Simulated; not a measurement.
HgTe, DFT, r2SCAN, all-electron LAPW, scalar-relativistic, run on 1 thread of Arm Neoverse V2 on a shared host.

The cell is COD entry 1539232, as deposited and not checked against the literature; nothing was relaxed. The listed cell was then made from it by scaling, straining or moving an atom.

Command: `dft run input.yaml --threads 1 --pin off --max-ram 2048MiB --backend cpu --events-out ev --progress --plain --runs-dir out`

```yaml
crystal:
  lattice:
    - [0.0, 3.2659193382, 3.2659193382]
    - [3.2659193382, 0.0, 3.2659193382]
    - [3.2659193382, 3.2659193382, 0.0]
  atoms:
    - { symbol: Hg, position: [0.0, 0.0, 0.0] }
    - { symbol: Te, position: [0.75, 0.75, 0.75] }
kpoints:
  mp_grid: { grid: [9, 9, 9] }
scf:
  occupations: { method: fermi_dirac, width: 0.05 }
hamiltonian:
  xc: r2scan
  pseudopotentials: { kind: all_electron, lapw: { basis_error: 0.0005 } }
output:
  forces: true
  stress: true
  eigenvalues: true
```

Q: How large is the problem that the program sets up?

A: 35 irreducible k-points, 725 plane waves at Γ, 41 bands.

Q: Estimate the wall time and the peak memory.

A: 49 s of wall time for 8 SCF iterations, with a peak of 0.47 GiB. Times on shared machines scatter by tens of per cent.

Q: And the same cell and mesh by PAW (frozen-core files), asked for forces, stress, eigenvalues, efg, on the same hardware?

A: 14 s, peak memory 0.6 GiB.
